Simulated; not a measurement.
# Li2Se (Fm-3m): settings compared

The runs below take Li2Se through single point, with LDA, PBEsol.

Program: an electronic-structure code. These are calculated values, not measurements. Logs are shortened: lines on timing, memory, paths and dates and some standing lists are left out, and cuts for length are marked.

### Step 1. The crystal as given

The structure is cubic, space group Fm-3m (No. 225). Conventional cell: a = 6.005 Å, b = 6.005 Å, c = 6.005 Å, α = 90.00°, β = 90.00°, γ = 90.00°. Around Se (site symmetry m-3m) lie 8 Li at 2.60 Å. Li (site symmetry -43m) has 4 Se at 2.60 Å as nearest neighbours.

### Step 2. Single point, LDA

Input file input.yaml:

```yaml
crystal:
  lattice:
    - [0.0, 3.0025, 3.0025]
    - [3.0025, 0.0, 3.0025]
    - [3.0025, 3.0025, 0.0]
  atoms:
    - { symbol: Se, position: [0.0, 0.0, 0.0] }
    - { symbol: Li, position: [0.75, 0.75, 0.75] }
    - { symbol: Li, position: [0.25, 0.25, 0.25] }
hamiltonian:
  xc: lda
  pseudopotentials: { kind: paw }
kpoints:
  mp_grid: { grid: [8, 8, 8] }
scf:
  occupations: { method: gaussian, width: 0.05 }
output:
  forces: true
  stress: true
  eigenvalues: true
```

Potentials or basis: built-in PAW.

On the command line:

```
$ dft run input.yaml --threads 2 --pin off --max-ram 5632MiB --backend cpu --events-out ev --progress --plain --runs-dir out
```

Log:

```text
Warning: RAYON_NUM_THREADS=2 ignored (pool sized by the plan → 2); use --threads N
Engine: dft, aarch64-unknown-linux-gnu
Pseudopotentials: kind: paw
Pseudopotential: Se, paw, valence charge 16, recommended cutoff 420 eV (normal), Se.paw
Pseudopotential: Li, paw, valence charge 3, recommended cutoff 420 eV (normal), Li.paw
Functional definition: SPW92
  exchange = slater_x
  correlation = pw_c
Crystal: 3 atoms, lattice volume = 54.135 Å³
Basis set: ecut = 420 eV, 1067 PW (Γ)
Bands: 15, of which v1, the nominal top of the filled ones, is band 11 counted from 1 (10 counted from 0)
Symmetry: 48 space group operations
Space group: Fm-3m (ITA 225), of the structure as read, at distance tolerance 3.8e-5 Å
k-points: 29 of 512
Non-local potential: Se, projectors of the file, l = 0: 2, l = 1: 2, l = 2: 3, l = 3: 1
Non-local potential: Li, projectors of the file, l = 0: 3, l = 1: 2, l = 2: 1
PAW form: soft (Blöchl's): semilocal exchange-correlation on the pseudo side does not see the compensation charge
PAW frozen core: Se, regenerated for the run's functional, and the local potential with it (the file was generated under x = pbe(κ = 0.804, μ = 0.2195149727645171), c = pbe(β = 0.06672455060314922))
PAW one-centre angular grid: Se, 590 points (default); XC on 64 Gauss nodes
PAW one-centre angular grid: Li, 110 points (default); XC on 64 Gauss nodes
Initial density: superposition of atomic densities (neutral atoms: chi_scale 0, normalization atom), corrected by the library's trained network
Initial wavefunctions: pseudopotential atomic-orbital guess
Functional: x = slater, c = lda
SCF iter   1: F=—  HF=-5790.440006 eV  |F-HF|=—  |Δ(HF+E_count)|=         —  Δρ=5.32e-3  dr2=5.34e-3  ethr=1.77e-3  ⟨swp⟩=5.1  Hψ=1955  notcnv=0
preconditioner: auto → none  [insulator: Δε(μ)=2.824 eV  Ē_g=10.298 eV  σ=0.050 eV  W_gap=1.00  n_scr=14 (ndim 8)  ℏωp=14.3 eV  f_vac=0.048  D(μ)=0.00/eV (n_scr^D=0)  ε∞_Penn≈2.9]
SCF iter   2: F=—  HF=-5790.431158 eV  |F-HF|=—  |Δ(HF+E_count)|=   8.85e-3  Δρ=2.22e-3  dr2=1.06e-3  ethr=2.43e-5  ⟨swp⟩=2.0  Hψ=928  notcnv=0
SCF iter   3: F=—  HF=-5790.429715 eV  |F-HF|=—  |Δ(HF+E_count)|=   1.44e-3  Δρ=4.86e-4  dr2=1.46e-4  ethr=4.81e-6  ⟨swp⟩=2.0  Hψ=795  notcnv=0
SCF iter   4: F=—  HF=-5790.429634 eV  |F-HF|=—  |Δ(HF+E_count)|=   8.03e-5  Δρ=1.17e-4  dr2=5.37e-6  ethr=6.62e-7  ⟨swp⟩=2.0  Hψ=754  notcnv=0
SCF iter   5: F=—  HF=-5790.429632 eV  |F-HF|=—  |Δ(HF+E_count)|=   2.42e-6  Δρ=1.21e-5  dr2=7.56e-8  ethr=2.44e-8  ⟨swp⟩=2.5  Hψ=714  notcnv=0
SCF iter   6: F=-5790.429632 eV  HF=-5790.429632 eV  |F-HF|=1.61e-8  |Δ(HF+E_count)|=   1.23e-7  Δρ=2.35e-6  dr2=2.91e-9  ethr=3.44e-10  ⟨swp⟩=4.3  Hψ=1570  notcnv=0
SCF 1 converged in 6 iterations: F = -5790.429632 eV  dr2 = 2.91e-9
SCF converged after 6 iterations
Free energy (F): -5790.429632 eV
Harris-Foulkes:  -5790.429632 eV  (|F-HF|=1.61e-8)
Internal energy: -5790.429632 eV  (E = F + TS)
E sigma→0 (E₀):  -5790.429632 eV
Fermi energy:    4.579270 eV
--- Per-component energies (eV) ---
  E_band       = -593.635952
  E_kinetic    = 164.554200
  E_local      = -3028.724313  (includes V_loc(G=0)·N_el)
  E_nonlocal   = -655.976012
  E_hartree    = 1431.409631
  E_xc         = -125.995169
  E_vxc        = -127.721231  (∫ρ·V_xc dr)
  E_paw        = -1863.578813  (= ΣΔE_a)
  E_vpaw       = 191.412245  (= ΣTr[D̂ρ^β])
  E_aug_tail   = -0.000446  (compensation charges beyond the density's cutoff)
  E_ewald      = -1714.336072
  E_core_change = 2.217362  (= ΣΔE_core)
  E_smearing   = -0.000000  (= −TS)
  E_closure    = -0.000000  (closes the sum)
  Σ components = -5790.429632   (vs F -5790.429632, Δ=0.00e0)
--- Forces (eV/Å), atoms counted from 1 ---
  atom   1  Se    -0.00000000    -0.00000000    -0.00000000
  atom   2  Li    -0.00000000    -0.00000000    -0.00000000
  atom   3  Li    -0.00000000    -0.00000000     0.00000000
  max |Σ_I F_I| component: 1.85e-17 eV/Å
--- Stress (GPa, compression-positive) ---
       -2.599035      -0.000000       0.000000
        0.000000      -2.599035       0.000000
       -0.000000       0.000000      -2.599035
  P = ⅓ Tr σ = -2.5990 GPa (-25.990 kbar)
--- Band table (eV; the first three rows and the last of 29) ---
  k-point 0: bands = ["-42.6239", "-42.6239", "-42.6239", "-42.6197", "-42.6197", "-40.5242", "-40.4971", "-8.2794", "3.1731", "3.1731", "3.1731", "6.3625", "8.6558", "8.6558", "8.6558"]
  k-point 1: bands = ["-42.6240", "-42.6239", "-42.6239", "-42.6197", "-42.6197", "-40.5231", "-40.4980", "-8.2323", "2.5046", "3.0788", "3.0788", "6.8616", "8.8853", "8.8853", "9.0271"]
  k-point 2: bands = ["-42.6241", "-42.6239", "-42.6239", "-42.6197", "-42.6197", "-40.5199", "-40.5006", "-8.1126", "1.3892", "2.8770", "2.8770", "7.5239", "9.2007", "9.2007", "9.9196"]
  k-point 28: bands = ["-42.6242", "-42.6242", "-42.6238", "-42.6197", "-42.6196", "-40.5096", "-40.5096", "-7.8132", "1.2596", "1.2596", "1.3805", "8.2057", "9.3595", "11.1267", "11.1267"]
```

Wall time 0.66 s (2 threads of Arm Neoverse V2, shared host); peak memory 0.3 GiB.

What came out:

| Property | Result |
| --- | --- |
| Free energy | -5790.4296 eV |
| Pressure | -2.6 GPa |
| Band gap on the k mesh | 2.81 eV, indirect (least direct gap 3.19 eV) |

Levels at points of the mesh, in eV from the valence-band top:
| k point | band 8 | band 9 | band 10 | band 11 | band 12 | band 13 | band 14 | band 15 |
| --- | --- | --- | --- | --- | --- | --- | --- | --- |
| (0.00, 0.00, 0.00) | -11.45 | 0.00 | 0.00 | 0.00 | 3.19 | 5.48 | 5.48 | 5.48 |
| (0.00, 0.00, -0.50) | -11.10 | -2.93 | -0.54 | -0.54 | 4.96 | 5.83 | 5.83 | 7.76 |
| (0.00, -0.50, -0.50) | -10.99 | -2.28 | -1.46 | -1.46 | 2.81 | 6.11 | 10.10 | 10.10 |

Caveat: the PAW data sets come from PBE, with cores solved anew for the run's functional, which leaves a small shift of forces and pressure.

### Step 3. Single point, PBEsol

Edit input.yaml of step 2 so:

```diff
@@ -10,3 +10,3 @@
 hamiltonian:
-  xc: lda
+  xc: pbesol
   pseudopotentials: { kind: paw }
@@ -15,3 +15,3 @@
 scf:
-  occupations: { method: gaussian, width: 0.05 }
+  occupations: { method: gaussian, width: 0.02 }
 output:
```

Potentials or basis: built-in PAW.

On the command line:

```
$ dft run input.yaml --threads 2 --pin off --max-ram 5632MiB --backend cpu --events-out ev --progress --plain --runs-dir out
```

It took 0.71 s on 2 threads of Arm Neoverse V2, shared host; peak memory 0.31 GiB.

The run converged. Its results:

```
Free energy            : -5833.9702 eV
Pressure               : -1.0 GPa
Band gap on the k mesh : 2.84 eV, indirect (least direct gap 3.24 eV)
```

Levels at points of the mesh, in eV from the valence-band top:
| k point | band 9 | band 10 | band 11 | band 12 | band 13 | band 14 |
| --- | --- | --- | --- | --- | --- | --- |
| (0.00, 0.00, 0.00) | 0.00 | 0.00 | 0.00 | 3.24 | 5.58 | 5.58 |
| (0.00, 0.00, -0.50) | -2.93 | -0.53 | -0.53 | 5.02 | 5.90 | 5.90 |
| (0.00, -0.50, -0.50) | -2.29 | -1.45 | -1.45 | 2.84 | 6.13 | 10.22 |

Caveat: the PAW data sets come from PBE, with cores solved anew for the run's functional, which leaves a small shift of forces and pressure.
